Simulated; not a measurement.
# BaSi2: all-electron results

```
Ba Si
1.0
     4.04700    0.00000    0.00000
    -2.02350    3.50480    0.00000
     0.00000    0.00000    5.33000
Ba Si
1 2
Direct
  0.00000 0.00000 0.00000
  0.33333 0.66667 0.43200
  0.66667 0.33333 0.56800
```

Atoms are numbered in the order listed.

The cell comes from COD entry 1527353, which wasn't checked; take it as a given geometry.

No spin–orbit coupling, which matters for the heavy atoms here.

Levels of theory: DFT, LDA, all-electron LAPW, scalar-relativistic; DFT, LDA, PAW with the program's default frozen-core files, scalar-relativistic.

For LAPW: a Γ-centred 12×12×8 k mesh, Fermi–Dirac smearing of 0.08 eV, basis error target 1 meV/atom, no spin polarisation. PAW takes a cutoff of 420 eV at this cell (files made with PBE, cores remade for this functional). The runs share mesh, smearing and spin set-up. Values come from LAPW unless marked.

```json
{"Largest force": "0.135 eV/Å on Si2", "Pressure at this cell": "-2.63 GPa", "Stress xx, yy, zz (compression positive)": "-2.51, -2.51, -2.86 GPa", "Bader charges (from the PAW run)": "Ba1 +1.01, Si2 -0.51 e", "Band gap": "none: bands cross the Fermi level, a metal", "Volume per atom": "170.1 bohr³"}
```

Task: Give the computed value. Density of states at the Fermi level (0.2 eV bin).

Result: 0.83 states/eV per cell.

Task: Löwdin charges (with 0.52 e of the cell spilling out of the atomic basis, so their sizes and signs hang on that basis): what does the calculation give?

Result: Ba1 1.66, Si2 -0.57 e.

Run times: of two timed runs behind this (inputs of 3 atoms), the shorter took 25 s of wall time and the longer 29 s, on one thread of Intel Xeon 6975P-C (Granite Rapids). Launch command: `dft run input.yaml --threads 1 --pin off --max-ram 4096MiB --backend cpu --events-out ev --progress --plain --runs-dir out`. The hosts were shared with other jobs. The program was a development build.
